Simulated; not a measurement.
The system is TaS2.

```
Ta S
1.0
     3.33852    0.00000    0.00000
    -1.66926    2.89124    0.00000
     0.00000    0.00000   12.55107
Ta S
2 4
Cartesian
  0.0000 0.0000 9.4133
  0.0000 0.0000 3.1378
  0.0000 1.9275 4.6874
  1.6693 0.9637 10.9630
  1.6693 0.9637 7.8637
  0.0000 1.9275 1.5881
```

The cell is a database's computed one.

| Property | Result |
| --- | --- |
| Program | unnamed code |
| Task | relaxation of cell and atoms |
| Functional | RPBE |
| Potentials or basis | built-in PAW |
| Cutoff | 420 eV (not typed: the program's choice for these potentials) |
| k mesh | 9 × 9 × 3 |
| Occupations | fermi-dirac, width 0.05 eV |
| Spin | no spin polarisation |

At the start: volume 20.19 Å³/atom.

Question: How do energy, volume and symmetry change on relaxing?

Answer: It ends after 14 steps and the volume is 25.96 Å³/atom (+28.6 %); space group P6_3/mmc (No. 194, to 0.05 Å).

Step by step:
```csv
step,energy change (eV),largest force (eV/Å),volume (Å³)
1,0.0000,0.2913,121.15
2,-0.1006,0.0176,131.39
3,-0.1560,0.1154,135.51
4,-0.1803,0.0450,141.14
5,-0.1849,0.0886,144.96
6,-0.1861,0.0220,146.66
7,-0.1861,0.0009,146.59
8,-0.2019,0.0012,146.59
9,-0.2048,0.0019,149.37
10,-0.2064,0.0341,153.57
11,-0.2065,0.0014,154.24
12,-0.2064,0.0018,155.51
13,-0.2063,0.0004,155.77
14,-0.2084,0.0002,155.77
```

Final structure:
```
CELL_PARAMETERS angstrom
3.36728 0.00000 0.00000
-1.68364 2.91615 0.00000
0.00000 0.00000 15.86320
ATOMIC_POSITIONS crystal
Ta 0.00000 0.00000 0.75000
Ta 0.00000 0.00000 0.25000
S 0.33333 0.66667 0.34869
S 0.66667 0.33333 0.84869
S 0.66667 0.33333 0.65131
S 0.33333 0.66667 0.15131
```

Caveat: the volume moved by over 15 %; the plane-wave basis is chosen anew once the cell has moved, so the energies of steps on either side of that aren't comparable; this functional lacks dispersion, which binds the layers, so the pressure and a relaxed spacing across them are unreliable, and here the layers came unbound; the PAW data sets come from PBE, with cores solved anew for the run's functional, which leaves a small shift of forces and pressure.

The RPBE cell relaxation behind this (6 atoms in its input) took 1.7 min of wall time on 2 threads of Intel Xeon at 2.5 GHz (Skylake/Cascade Lake), with a peak memory of 0.48 GiB. Command: `dft run input.yaml --threads 2 --pin off --max-ram 5632MiB --backend cpu --events-out ev --progress --plain --runs-dir out`. The host was shared, and the program was a development build.
